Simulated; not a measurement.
Below is a relaxed structure of CdO2. The cell was found from a structure generator's guess, not taken from experiment.

Computed with DFT PBE, scalar-relativistic, plane waves, PAW. Cutoff 420 eV, Γ-centred mesh, Gaussian smearing, no spin polarisation.

```
Cd O
1.0
    -1.90215    2.06259    2.45930
     1.90215   -2.06259    2.45930
     1.90215    2.06259   -2.45930
Cd O
1 2
Direct
  0.50000 0.00000 0.50000
  0.18251 0.50000 0.68251
  0.81749 0.50000 0.31749
```

The zero of energy is the elements' standard structures at the same level (O₂ as a molecule); no fitted shifts are applied.

Question: What space group does it have?

Answer: Immm (No. 71). Conventional cell: a = 3.804 Å, b = 4.125 Å, c = 4.919 Å. Cd is surrounded by 4 O at 2.31 Å and 4 O at 2.57 Å; O is surrounded by 1 O at 1.51 Å, 2 Cd at 2.31 Å and 2 Cd at 2.57 Å.

Question: What is its formation energy per atom?

Answer: −0.359 eV/atom.

Question: Is it a metal?

Answer: No, the gap on the 12×12×12 mesh is 0.26 eV.

The last run used a 12×12×12 mesh for its 3-atom cell and Gaussian smearing of 0.01 eV. Kohn–Sham gaps at this level usually fall short of measured ones. Small gaps are read on the mesh alone, and bands can cross between its points. A structure relaxed within its symmetry needn't be a true minimum. Another cell of CdO2 relaxed alike, in Pa-3 (a Materials Project cell), lies 160 meV/atom lower, so this cell isn't the stable form at this level.

Wall times, where recorded: PBE single point (2 runs, 6 atoms), 7.9 to 47 s each; PBE cell relaxation (3 runs, 3 to 12 atoms), 44 s to 4.5 min each. They ran on one thread of AMD EPYC (Zen 3). Launch command: `dft run input.yaml --threads 1 --pin off --max-ram 2560MiB --backend cpu --events-out ev --progress --plain --runs-dir out`. The times give a sense of scale, and aren't a controlled comparison. The hosts were shared with other jobs. The program was a development build.
